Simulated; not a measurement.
**Settings compared: KCrO2**

Run with:

```bash
dft run input.yaml --threads 1 --pin off --max-ram 2560MiB --backend cpu --events-out ev --progress --plain --runs-dir out
```

The input file (plane waves):

```yaml
crystal:
  lattice:
    - [3.01324239, 1.73970345, 11.80668313]
    - [-1.50662119, 0.86985172, 5.90334156]
    - [0.0, -1.73970345, 5.90334156]
  atoms:
    - { symbol: K, position: [0.0, 0.0, 0.0] }
    - { symbol: K, position: [0.5, 0.0, 0.0] }
    - { symbol: O, position: [0.11205, 0.2241, 0.2241] }
    - { symbol: O, position: [0.61205, 0.2241, 0.2241] }
    - { symbol: O, position: [0.38795, 0.7759, 0.7759] }
    - { symbol: O, position: [0.88795, 0.7759, 0.7759] }
    - { symbol: Cr, position: [0.25, 0.5, 0.5], spin: 2.5 }
    - { symbol: Cr, position: [0.75, 0.5, 0.5], spin: 2.5 }
kpoints:
  mp_grid: { grid: [4, 7, 7], shift: [0, 0, 0] }
magnetization:
  spin_polarized: true
scf:
  occupations: { method: cold, width: 0.1291 }
hamiltonian:
  pseudopotentials: { kind: paw }
  xc: pbe
  hubbard:
    projectors: all-electron-ortho-atomic
    sites: [{ species: Cr, l: d, u_eff: 5.72 }]
basis:
  ecutwfc: 420
output:
  forces: true
  stress: true
  eigenvalues: true
```

Origin of the cell: a database entry, scaled a little.

Output of this run (shortened):

```
Warning: crystal.lattice misses the space group found at crystal.symmetry.tolerance 1.0e-5 in a digit that the deck types, which is why this is a warning: making the lattice exact moves one o […]
basis.fft_grid_basis auto: the FFT boxes are laid along the combinations [[1, -1, -1], [0, 1, -1], [0, 0, 1]] of the cell's own vectors, 5.219, 3.013 and 6.154 Å long. The dense box has 36×24×45 points. […]
K: projections on atomic orbitals take those of the free atom [Ne] 3s2 3p6 4s1, of charge +0.00 (hamiltonian.pseudopotentials.projection_atoms); the dataset's partial waves leave at most 2.3e […]
O: projections on atomic orbitals take those of the free atom [He] 2s2 2p4, of charge +0.00 (hamiltonian.pseudopotentials.projection_atoms); the dataset's partial waves leave at most 1.9e-8 o […]
Cr: projections on atomic orbitals take those of the free atom [Ne] 3s2 3p6 3d5 4s1, of charge +0.00 (hamiltonian.pseudopotentials.projection_atoms); the dataset's partial waves leave at most […]
Pseudopotentials: kind: paw
Pseudopotential: K, paw, valence charge 9, recommended cutoff 420 eV (normal), K.paw
Pseudopotential: O, paw, valence charge 6, recommended cutoff 420 eV (normal), O.paw
Pseudopotential: Cr, paw, valence charge 14, recommended cutoff 420 eV (normal), Cr.paw
Functional definition: PBE
  exchange = pbe_x(kappa = kappa, mu = beta*pi^2/3)
  correlation = pbe_c(beta = beta)
[… 14 lines left out …]
Initial density: superposition of atomic densities (chi_scale 0.1, normalization cell, long waves kept (reshape's long-wave potential 0.18 eV rms))
Starting moments: Σ|m| = 5 μB on 2 of 8 sites
Functional: x = pbe(κ = 0.804, μ = 0.219515), c = pbe(β = 0.066725)
SCF iter   1: F=—  HF=-12097.881195 eV  Δρ=7.39e-2  dr2=2.81e1  dr2_m=9.25e-1  M=5.094 μB ∫|m|=6.072 μB
SCF iter   2: F=—  HF=-12097.997600 eV  Δρ=3.68e-2  dr2=6.45e0  dr2_m=4.46e-1  M=6.000 μB ∫|m|=6.860 μB  defer=450
SCF iter   3: F=—  HF=-12098.219704 eV  Δρ=1.56e-2  dr2=3.07e0  dr2_m=2.69e-3  M=6.000 μB ∫|m|=6.831 μB  defer=475
SCF iter   4: F=—  HF=-12098.104119 eV  Δρ=8.42e-3  dr2=4.64e-1  dr2_m=6.04e-3  M=6.000 μB ∫|m|=6.870 μB  defer=472
SCF iter   5: F=—  HF=-12098.307986 eV  Δρ=6.60e-3  dr2=1.69e-1  dr2_m=2.45e-4  M=6.000 μB ∫|m|=6.828 μB  defer=470
[… 11 lines left out …]
SCF iter  17: F=—  HF=-12098.664071 eV  Δρ=1.82e-5  dr2=3.50e-7  dr2_m=1.74e-7  M=6.000 μB ∫|m|=6.555 μB  defer=273
SCF iter  18: F=—  HF=-12098.664071 eV  S|Δr|=    0.00e0  Δρ=1.85e-5  dr2=3.24e-7  dr2_m=6.19e-8  M=6.000 μB ∫|m|=6.555 μB  defer=273
SCF iter  19: F=-12098.664071 eV  HF=-12098.664071 eV  S|Δr|=    0.00e0  Δρ=7.97e-6  dr2=6.95e-8  dr2_m=1.61e-8  M=6.000 μB ∫|m|=6.555 μB
SCF iter  20: F=-12098.664071 eV  HF=-12098.664071 eV  S|Δr|=    0.00e0  Δρ=3.05e-6  dr2=4.48e-9  dr2_m=3.15e-9  M=6.000 μB ∫|m|=6.555 μB
SCF iter  21: F=-12098.664071 eV  HF=-12098.664071 eV  S|Δr|=    0.00e0  Δρ=2.46e-6  dr2=1.17e-8  dr2_m=1.32e-9  M=6.000 μB ∫|m|=6.555 μB
SCF 1 converged in 21 iterations: F = -12098.664071 eV  dr2 = 1.17e-8
this state was not tested for a lower state beside it, because cold or Methfessel-Paxton smearing, or corrected tetrahedra, fill the levels in a way that the test cannot read (fill_not_monotonic; see scf.lower_state_search)
SCF converged after 21 iterations
an eigenvalue changed by more than its tolerance at an iteration that met the thresholds in force, so the SCF went on 2 times, its first undamped step at iteration 20: the last check found none over its tolerance
Magnetization: 6.0000 μB (38.0000 up, 32.0000 down)
Absolute magnetization: 6.5573 μB (∫|ρ↑−ρ↓|, with the PAW one-centre terms)
Spin contamination: 0.0838 ħ² per cell (⟨S²⟩ above its minimum at these occupations)
Per-site moments (μB) at R_I (Å): [(0.000361, 1.073209), (0.000361, 1.073209), (-0.055252, 0.831281), (-0.055252, 0.831281), (-0.055252, 0.831281), (-0.055252, 0.831281), (2.543065, 0.831281), (2.543065, 0.831281)]
Free energy (F): -12098.664071 eV
Harris-Foulkes:  -12098.664071 eV  (|F-HF|=1.08e-8)
Internal energy: -12098.664071 eV  (E = F + TS)
E sigma→0 (E₀):  -12098.664071 eV
Fermi energy:    12.092769 eV
--- Per-component energies (eV) ---
  E_band       = -551.295012
  E_kinetic    = 1900.592792
  E_local      = -5965.366903  (includes V_loc(G=0)·N_el)
  E_nonlocal   = 378.084092
  E_hartree    = 2446.592129
  E_xc         = -848.503653
  E_vxc        = -1067.693689  (∫ρ·V_xc dr)
  E_hubbard    = 5.743476  (on-site DFT+U / exact-exchange correction)
  E_vhub       = -13.033806  (the Hubbard potential's part of the band-sum identity)
  E_paw        = -4586.874674  (= ΣΔE_a)
  E_vpaw       = -677.062197  (= ΣTr[D̂ρ^β])
  E_aug_tail   = 0.010302  (compensation charges beyond the density's cutoff)
[… 9 lines left out …]
  atom   5  O      0.000041     0.000024    -0.437165
  atom   6  O      0.000041     0.000024    -0.437165
  atom   7  Cr     0.000000     0.000000     0.000000
  atom   8  Cr     0.000000     0.000000     0.000000
  max |Σ_I F_I| component: 2.22e-16 eV/Å
--- Stress (GPa, compression-positive) ---
       14.315309       0.001090      -0.000391
        0.001090      14.314050      -0.000226
       -0.000393      -0.000227       9.028643
  P = ⅓ Tr σ = 12.5527 GPa (125.527 kbar)
Occupation matrices written to <dir>
```

The same input was run again with these changes:

1. `crystal.symmetry` default → { detect: false }; `scf.lower_state_search` default → light
2. `scf.mixing.preconditioner` default → none
3. `scf.occupations.width` 0.1291 → default; `scf.occupations.method` cold → tetrahedron_uncorrected
4. `hamiltonian.dispersion` default → d3bjatm; `scf.mixing.preconditioner` default → kerker_dos

```csv
run,end,SCF iterations,P (GPa),max force component (eV/Å),gap on mesh (eV),moment (μB),ΔE(σ→0) (meV/atom)
base,converged,21,12.55,0.437,3.52,6.00,0
1,converged,28,12.55,0.437,3.52,6.00,0.00
2,converged,25,12.55,0.437,3.52,6.00,0.00
3,converged,16,12.55,0.437,3.52,6.00,0.00
4,converged,19,9.57,0.427,3.52,6.00,–
```

Energies are compared only where functional, datasets, charge and starting cell are the same.

Caveats of the base run: one start, so the magnetic state may not be the lowest.

The base run took 74 s of wall time on 1 CPU thread(s) of a shared host, from the program's own first density.
